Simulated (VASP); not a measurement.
# Find the fault: WSeS, vacuum levels of a slab or layer

WSeS, sheet, 3 atoms in the cell. LDA; PAW potentials W_sv, Se, S (LDA set).

The run ends normally, but its results are wrong: energy higher by 731.3 meV/atom; face levels off by up to 3.888 eV.

The input:

INCAR:
```
SYSTEM = WSeS
ALGO = Normal
AMIN = 0.01
DIPOL = 0.5 0.5 0.5
EDIFF = 1E-6
ENCUT = 340
GGA = CA
IDIPOL = 3
ISMEAR = 0
KPAR = 4
LASPH = .TRUE.
LCHARG = .FALSE.
LDIPOL = .TRUE.
LREAL = .FALSE.
LVACPOTAV = .TRUE.
LVHAR = .TRUE.
LWAVE = .FALSE.
NELM = 120
PREC = Accurate
SIGMA = 0.05
```

KPOINTS:
```
Automatic mesh
0
Gamma
  12 12 1
  0 0 0
```

POSCAR:
```
WSeS
1.0
    3.1902149487      0.0000000000      0.0000000000
   -1.5951074744      2.7628071891      0.0000000000
    0.0000000000      0.0000000000      5.7296704524
W Se S
1 1 1
Direct
    1.0000000000      0.0000000000      0.4846914803
    0.3333333334      0.6666666666      0.7818373656
    0.3333333334      0.6666666666      0.2181626344
```

Commands:
```
cat potpaw_LDA.64/W_sv/POTCAR potpaw_LDA.64/Se/POTCAR potpaw_LDA.64/S/POTCAR > POTCAR
mpirun -np 4 vasp_std > vasp.out
```

## Answer

Cause: vacuum far too thin (2.5 Å).

Vacuum (Å): 2.5 becomes 15.

Changes that mend it:
```
(POSCAR)
-    0.0000000000      0.0000000000      5.7296704524
+    0.0000000000      0.0000000000     18.2296704524
-    1.0000000000      0.0000000000      0.4846914803
-    0.3333333334      0.6666666666      0.7818373656
-    0.3333333334      0.6666666666      0.2181626344
+    1.0000000000      0.0000000000      0.4951884609
+    0.3333333334      0.6666666666      0.5885827986
+    0.3333333334      0.6666666666      0.4114172014
```

The working inputs serve as the yardstick here. Their own meshes and cutoffs needn't be converged.

Run times: 3 timed runs behind this took 3 s to 4.8 min of wall time each, on 4 MPI ranks of Intel Xeon 6975P-C (Granite Rapids). Among them: LDA relaxation, 4.8 min. The hosts were shared with other jobs.
